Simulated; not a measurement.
# GaP: the effect of functional

Crystal: GaP.

```
Ga P
1.0
     3.84172    0.00000    0.00000
    -1.92086    3.32703    0.00000
     0.00000    0.00000    6.33293
Ga P
2 2
Direct
  0.33333 0.66667 0.00005
  0.66667 0.33333 0.50005
  0.33333 0.66667 0.37395
  0.66667 0.33333 0.87395
```

Measurements of this composition are mostly on another form, of space group No. 216.

Alike in all runs:

- Program: an electronic-structure code
- Task: band structure
- Potentials or basis: all-electron LAPW, scalar-relativistic
- Basis error allowed: 0.002 eV/atom
- k mesh: 8 × 8 × 4
- Occupations: fermi-dirac, width 0.05 eV
- Spin: no spin polarisation

```tsv
functional	cutoff	gap on the mesh (eV)	pressure (GPa)
LDA	255 eV (chosen from the basis error)	1.19	-2.7
PBEsol	255 eV (chosen from the basis error)	1.27	-0.6
r2SCAN	254 eV (chosen from the basis error)	?	?
```

What does the run with functional r2SCAN give?

gap on the mesh 1.74 eV; pressure 0.1 GPa.

Wall-clock times with 4 atoms in the input: LDA band structure, 25 s; PBEsol band structure, 27 s; r2SCAN band structure, 31 s. They ran on 2 threads of Intel Xeon Platinum 8488C (Sapphire Rapids). This isn't a like-for-like benchmark. The hosts were shared, so the times are rough. The program was a development build.
